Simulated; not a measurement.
Input, command and steps of a relaxation.

```yaml
crystal:
  lattice:
    - [4.0572845951, 2.3424743532, -6.6218136516]
    - [0.0, -4.6849487063, -6.6218136516]
    - [-4.0572845951, 2.3424743532, -6.6218136516]
  atoms:
    - { symbol: Al, position: [0.0038003731, 0.4973940644, 0.5000938269] }
    - { symbol: Al, position: [0.5045023505, 0.5009490309, 0.9944378281] }
    - { symbol: Al, position: [0.5030742502, 0.9953328159, 0.5025132696] }
    - { symbol: Ga, position: [0.0034294659, 0.0018689906, 0.9997304824] }
    - { symbol: Ga, position: [0.503873628, 0.9950963802, 0.9984495188] }
    - { symbol: Ga, position: [0.9992726838, 0.0045357914, 0.4974785106] }
    - { symbol: Al, position: [0.000457794, 0.5016529668, 0.9979298544] }
    - { symbol: Ga, position: [0.5028685242, 0.502686468, 0.4941222783] }
    - { symbol: As, position: [0.8752985437, 0.3704984605, 0.3796165036] }
    - { symbol: As, position: [0.37495364, 0.3718814248, 0.8789428061] }
    - { symbol: As, position: [0.3751197862, 0.8753111751, 0.3734056968] }
    - { symbol: As, position: [0.8745974511, 0.8768893941, 0.876446461] }
    - { symbol: As, position: [0.3745578739, 0.8694556331, 0.8764754189] }
    - { symbol: As, position: [0.8769129684, 0.8669947737, 0.3768556557] }
    - { symbol: As, position: [0.875968407, 0.3781859667, 0.8724699057] }
    - { symbol: As, position: [0.3754219306, 0.3735764005, 0.3698817193] }
  symmetry: { detect: false }
basis:
  ecutwfc: 420
kpoints:
  mp_grid: { grid: [2, 2, 2], shift: [0.5, 0.5, 0.5] }
hamiltonian:
  xc: pbe
scf:
  occupations: { method: gaussian, width: 0.1 }
  lower_state_search: "off"
output:
  forces: true
  stress: true
  eigenvalues: true
relax:
  adjacent_minimum: "off"
  f_tol: 0.04
  max_steps: 50
  cell: { stress_tol: 0.3 }
```

```bash
dft run input.yaml --threads 4 --pin off --max-ram 9216MiB --backend cpu --events-out ev --progress --plain --runs-dir out
```

Level of theory: DFT PBE, scalar-relativistic, plane waves, PAW.

Of 4 frames 3 are shown, positions in Å and forces in eV/Å; the SCF threshold varies from step to step. Steps run on the plane waves of an earlier cell, with a Pulay correction in the pressure. The basis is chosen afresh for the last frame, the zero of the energies, and at times for earlier ones too; energy and pressure can step there, also at an unchanged geometry. Where two frames share a geometry here, they differ by under 2 meV/atom and 0.3 GPa.

```xyz
16
Lattice="4.0573 2.3425 -6.6218 0.0000 -4.6849 -6.6218 -4.0573 2.3425 -6.6218" Properties=species:S:1:pos:R:3:forces:R:3 pbc="T T T" step=1 free_energy_over_end_meV_per_atom=6.53 pressure_GPa=0.07
Al   -2.0136   -1.1499   -6.6303    0.0335    0.1088    0.1483
Al   -1.9878    1.1643  -13.2429   -0.2485    0.2689    0.1949
Al    0.0023   -2.3075  -13.2497    0.0528   -0.2403    0.0982
Ga   -4.0423    2.3411   -6.6551   -0.2534   -0.0413    0.1726
Ga   -2.0066   -1.1428  -16.5374   -0.1631   -0.1904   -0.0171
Ga    2.0359    3.4849   -9.9412   -0.1053    0.4648    0.2721
Al   -4.0470   -0.0115   -9.9330   -0.1431    0.1636   -0.1947
Ga    0.0355   -0.0196   -9.9306   -0.4306    0.2253    0.1778
As    2.0111    1.2038  -10.7632    0.3588   -0.5318   -0.0986
As   -2.0448    1.1950  -10.7656    0.2770   -0.2037    0.1433
As    0.0070   -2.3474  -10.7527   -0.0094   -0.0166   -0.1806
As   -0.0075   -0.0064  -17.4017    0.2641    0.1220    0.0347
As   -2.0364   -1.1428  -14.0415    0.2086   -0.2072   -0.2153
As    2.0289   -1.1249  -14.0433    0.0338   -0.3144   -0.2635
As    0.0142    2.3239  -14.0821    0.0295    0.1498   -0.0800
As    0.0225   -0.0043   -7.4090    0.0954    0.2426   -0.1922
16
Lattice="4.0815 2.3563 -6.5070 0.0017 -4.7082 -6.5044 -4.1079 2.3735 -6.5171" Properties=species:S:1:pos:R:3:forces:R:3 pbc="T T T" step=2 free_energy_over_end_meV_per_atom=0.81 pressure_GPa=0.07
Al   -2.0395   -1.1513   -6.5367   -0.0880    0.0069    0.1177
Al   -2.0594    1.2103  -13.0282    0.0642   -0.0278   -0.0143
Al   -0.0034   -2.3350  -13.0347   -0.0435    0.0516    0.0748
Ga   -4.1077    2.3808   -6.5284    0.0355   -0.0397    0.0844
Ga   -2.0571   -1.1458  -16.2924   -0.0215    0.0110    0.1511
Ga    2.0348    3.5318   -9.7788    0.0100    0.0857    0.0853
Al   -4.0935    0.0370   -9.7934   -0.0639   -0.0222    0.1152
Ga   -0.0108    0.0142   -9.7689    0.0624   -0.0055    0.0545
As    2.0416    1.1821  -10.5653    0.0208   -0.0325   -0.1678
As   -2.0499    1.1954  -10.5626   -0.0210    0.0722   -0.1189
As   -0.0020   -2.3392  -10.5668    0.0003   -0.0625   -0.0925
As   -0.0073    0.0327  -17.0601    0.0112   -0.0319   -0.1107
As   -2.0500   -1.1513  -13.8063   -0.0122    0.0268   -0.0859
As    2.0347   -1.1574  -13.8049    0.0350    0.0141   -0.0649
As   -0.0129    2.3728  -13.8327    0.0030    0.0048   -0.0142
As    0.0067    0.0214   -7.2933    0.0078   -0.0509   -0.0136
16
Lattice="4.0816 2.3577 -6.5451 0.0004 -4.7113 -6.5434 -4.0809 2.3578 -6.5446" Properties=species:S:1:pos:R:3:forces:R:3 pbc="T T T" step=4 free_energy_over_end_meV_per_atom=0.00 pressure_GPa=-0.01
Al   -2.0311   -1.1619   -6.5611   -0.0296   -0.0005    0.0328
Al   -2.0258    1.1907  -13.0950    0.0001    0.0009   -0.0086
Al    0.0093   -2.3445  -13.1022   -0.0148    0.0098    0.0084
Ga   -4.0754    2.3601   -6.5465    0.0042    0.0019    0.0263
Ga   -2.0310   -1.1649  -16.3646   -0.0197   -0.0070    0.0303
Ga    2.0523    3.5316   -9.8211    0.0023    0.0229    0.0186
Al   -4.0686    0.0157   -9.8305   -0.0298    0.0091    0.0129
Ga    0.0075    0.0036   -9.8166    0.0073    0.0138    0.0145
As    2.0509    1.1790  -10.6356    0.0109   -0.0078   -0.0256
As   -2.0330    1.1869  -10.6279    0.0134    0.0078   -0.0246
As    0.0065   -2.3496  -10.6354    0.0062   -0.0107   -0.0145
As    0.0126    0.0163  -17.1588    0.0089   -0.0159   -0.0166
As   -2.0312   -1.1653  -13.8857    0.0083    0.0056   -0.0141
As    2.0455   -1.1629  -13.8865    0.0131   -0.0026   -0.0211
As    0.0083    2.3624  -13.9080    0.0098   -0.0082   -0.0029
As    0.0129    0.0119   -7.3354    0.0093   -0.0191   -0.0158
```

Time: 40 s on 4 threads of Intel(R) Xeon(R) Processor @ 2.50GHz (Skylake/Cascade Lake), on a shared host, peak memory 1.1 GiB.

The k mesh is coarse.